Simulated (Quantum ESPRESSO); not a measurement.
# TiAu under changes of volume

One of the cells (17.228 Å³/atom); the others are scaled copies at fixed shape and fractional positions:

```
Au Ti
1.0
     3.25400    0.00000    0.00000
     0.00000    3.25400    0.00000
     0.00000    0.00000    3.25400
Au Ti
1 1
Direct
  0.00000 0.00000 0.00000
  0.50000 0.50000 0.50000
```

Measurements of this composition are mostly on another form, of space group No. 51.

* Program: Quantum ESPRESSO 7.5
* Functional: r2SCAN
* Potentials or basis: SG15 PBE 1.2
* Cutoff: 952 eV
* Density cutoff: 3810 eV
* k mesh: 6 × 6 × 6
* Occupations: fermi-dirac, width 0.05 eV
* Spin: no spin polarisation

```tsv
volume (Å³/atom)	energy over the lowest point (meV/atom)	pressure (GPa)
16.194	?	?
16.538	5.92	4.6
16.883	0.00	1.0
17.228	1.41	-2.2
17.572	9.33	-5.0
17.917	23.05	-7.6
18.261	41.93	-9.8
```

What does the run at 16.194 Å³/atom give?

Energy over the lowest point 20.06 meV/atom; pressure 8.6 GPa.

Worked out: A Birch-Murnaghan fit of order 3 (a polynomial in V^(-2/3)) to the other rows has its minimum at 16.98 Å³/atom with B0 = V·E''(V) = 162 GPa and B' = 4.7. It gives 20.00 meV/atom at 16.194 Å³/atom, against the run's 20.06, and -dE/dV = 8.6 GPa, against 8.6.

Energies are extrapolated to zero smearing.

Caveats: the potentials were made for another functional, which shifts forces and pressure.

Cost: 7 timed runs behind this (r2SCAN single point; inputs of 2 atoms) took 45 to 54 s of wall time each (median 50 s), on 2 MPI ranks of AMD EPYC 9R45 (Zen 5). Launch command: `OMP_NUM_THREADS=1 mpirun -n 2 pw.x -nk 2 -in pw.in > pw.out`. The hosts were shared, so the times are rough.
